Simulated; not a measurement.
What DFT gives for PbSeO$_{3}$

```
CELL_PARAMETERS angstrom
6.94765 0.00000 0.00000
0.00000 5.50986 0.00000
-1.75940 0.00000 4.17934
ATOMIC_POSITIONS crystal
Se 0.33810 0.75000 0.92470
Se 0.66190 0.25000 0.07530
O 0.82830 0.02970 0.13190
O 0.17170 0.52970 0.86810
O 0.17170 0.97030 0.86810
O 0.82830 0.47030 0.13190
Pb 0.19790 0.25000 0.33810
Pb 0.80210 0.75000 0.66190
O 0.62210 0.25000 0.43900
O 0.37790 0.75000 0.56100
```

Single point with r2SCAN, no spin polarisation. Cutoff 500 eV, PAW datasets, 4×5×6 Γ-centred k mesh, cold filling (width 0.013 eV).

**Contacts.** Se–O at 1.63 Å: least valence density 1.70 e/Å³ and ELF 0.73 there, a shared, covalent-like contact. Pb–O at 2.58 Å: least valence density 0.24 e/Å³ and ELF 0.12 there, a closed-shell (ionic or weak) contact. Both are smooth PAW fields, read partly inside the augmentation spheres.
**Band edges.** Within 0.7 eV of the edges, the states project mainly on O p (71 %) below the gap and on Pb p (41 %), Se p (26 %) and O p (17 %) above it.
**Forces.** The largest is on Se2 (and as large on other atoms): 3.93 eV/Å, components (-3.90, 0.00, 0.47). It makes 129° with the line to a nearest neighbour, O6 at 1.63 Å.
**Electronic structure.** The gap is 3.30 eV, direct at the points sampled. A semilocal functional usually gives too small a gap.
**Charges.** Bader charges in e: Pb +1.50, Se +2.08, O -1.21 to -1.16. In the mean Se gives up most and O takes most.
**Formation energy.** -1.05 eV an atom against the elements' usual phases (free molecules for gases, crystals otherwise, with no correction for O₂ or N₂), so it is bound against them; other compounds may still compete. Relaxing would lower it.
**Stress.** The pressure is 3.6 GPa (compression positive), so with the atoms held at these fractions the cell would first expand; the forces are large, so a full relaxation may end otherwise. The principal stresses -5.3, 5.1, 11.0 GPa differ, so its shape would change too.

Origin: a database entry at a rescaled volume. Caveats: no spin-orbit coupling, which can shift this gap by tenths of an eV; forces this large suggest misplaced atoms in the database entry; atoms or cell far from equilibrium.

Cost: the run behind this (10 atoms in its input) needed 2.3 min on one thread (processor not recorded). Launch command: `dft run input.yaml --threads 1 --pin off --max-ram 2560MiB --backend cpu --events-out ev --progress --plain --runs-dir out`. The program was a development build.
